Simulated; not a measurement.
## CsBrF6: short molecular dynamics at 1800 K

These are results of an electronic-structure code, DFT PBEsol, scalar-relativistic, plane waves, PAW, not measurements. Settings: plane waves to 420 eV, k-mesh 2×2×2 (shifted by 0.5, 0.5, 0.5 steps), Fermi–Dirac smearing 0.16 eV. The mesh is coarse. Spin–orbit coupling is left out, which matters for the heavy elements here. No spin polarisation.

16 atoms, starting at 1.06 times the perfect crystal's volume (space group R-3, the cell as given, not relaxed at this level); Langevin thermostat and barostat at 1800 K (friction 0.02 fs⁻¹), target pressure 0 GPa; 47 steps of 4 fs. The run is short and not equilibrated. The steps keep the starting cell's plane waves. The time step is on the long side.

First frame:

```
Cs Br F
1.0
     0.00000    4.59127    5.41258
    -3.97616   -2.29563    5.41258
     3.97616   -2.29563    5.41258
Cs Br F
2 2 12
Direct
  0.25000 0.25000 0.25000
  0.75000 0.75000 0.75000
  0.00000 0.00000 0.00000
  0.50000 0.50000 0.50000
  0.51345 0.78235 0.40875
  0.01345 0.28235 0.90875
  0.78235 0.40875 0.51345
  0.28235 0.90875 0.01345
  0.40875 0.51345 0.78235
  0.90875 0.01345 0.28235
  0.98655 0.71765 0.09125
  0.48655 0.21765 0.59125
  0.71765 0.09125 0.98655
  0.21765 0.59125 0.48655
  0.09125 0.98655 0.71765
  0.59125 0.48655 0.21765
```

```
Mean temperature over the second half                                                                                                                                                                                                                                                  : 1236 K
Mean pressure over the second half (kinetic part included)                                                                                                                                                                                                                             : 2.2 GPa
Mean potential energy above the perfect crystal (as given, at volume ratio 1; besides heat the difference comes from the volume, 6 % larger, and the crystal's own forces of up to 0.62 eV/Å and pressure of 3.2 GPa; its own run had another smearing, without effect beside its gap) : 127 meV/atom
Mean volume over the second half                                                                                                                                                                                                                                                       : 18.64 Å³/atom
Mean-square drift of Br from first to last step (mean shift of all atoms removed)                                                                                                                                                                                                      : 0.01 Å²
Mean-square drift of Cs from first to last step (mean shift of all atoms removed)                                                                                                                                                                                                      : 0.06 Å²
Mean-square drift of F from first to last step (mean shift of all atoms removed)                                                                                                                                                                                                       : 0.23 Å²
```

Pair distribution functions g(r), second half of the run, up to half the cell's height:

| r (Å) | Br-F | Cs-F | F-F |
| --- | --- | --- | --- |
| 1.55 | 0.0 | 0.0 | 0.0 |
| 1.65 | 0.5 | 0.0 | 0.0 |
| 1.75 | 5.0 | 0.0 | 0.0 |
| 1.85 | 13.1 | 0.0 | 0.0 |
| 1.95 | 11.5 | 0.0 | 0.0 |
| 2.05 | 2.5 | 0.0 | 0.0 |
| 2.15 | 0.6 | 0.0 | 0.1 |
| 2.25 | 0.0 | 0.0 | 0.6 |
| 2.35 | 0.0 | 0.0 | 1.9 |
| 2.45 | 0.0 | 0.1 | 2.1 |
| 2.55 | 0.0 | 0.2 | 2.4 |
| 2.65 | 0.0 | 0.2 | 2.1 |
| 2.75 | 0.0 | 0.2 | 2.1 |
| 2.85 | 0.0 | 0.3 | 1.6 |
| 2.95 | 0.0 | 1.1 | 1.2 |
| 3.05 | 0.0 | 3.0 | 1.1 |

Along the run (potential energy from its first value; pressure with the kinetic part):

```tsv
t (fs)	T (K)	ΔE_pot (meV/atom)	P (GPa)
0.0	1688	0.0	0.5
4.0	1435	9.8	1.1
8.0	1085	32.7	1.8
12.0	984	48.3	1.7
16.0	1125	54.7	1.1
20.0	1281	63.0	0.1
24.0	1198	78.8	-1.1
28.0	1434	101.4	-1.8
32.0	1350	130.4	-2.4
36.0	1096	160.0	-2.9
40.0	1111	178.9	-3.1
44.0	1159	181.9	-3.1
48.0	1178	172.6	-2.9
52.0	1614	152.5	-1.9
56.0	1847	129.3	-0.8
60.0	2232	117.8	1.0
64.0	2158	128.0	3.0
68.0	1767	158.6	4.8
72.0	1635	186.9	6.2
76.0	1949	184.0	6.1
80.0	1622	165.1	4.6
84.0	1309	157.1	3.8
88.0	1176	154.6	3.3
92.0	1138	150.2	2.7
96.0	1248	153.6	2.6
100.0	1370	162.7	2.7
104.0	1378	162.8	2.4
108.0	1313	153.1	2.0
112.0	1417	143.0	1.7
116.0	1212	137.2	1.2
120.0	1095	134.6	1.0
124.0	1475	131.8	1.5
128.0	1419	131.4	1.8
132.0	1051	135.1	1.8
136.0	1176	134.7	2.0
140.0	1129	131.1	2.0
144.0	1281	129.1	2.2
148.0	1239	129.8	2.4
152.0	1175	126.5	2.6
156.0	1136	125.3	2.7
160.0	928	128.0	2.6
164.0	1006	124.0	2.5
168.0	1276	121.7	2.7
172.0	1261	124.5	2.9
176.0	1133	127.7	2.8
180.0	1216	127.6	2.5
184.0	1301	122.8	2.1
188.0	1417	119.3	1.5
```

Cost: 1 run of about 7.7 core-minutes (earlier runs that led there not counted), on Intel Xeon Platinum 8259CL (Skylake/Cascade Lake) (shared hosts).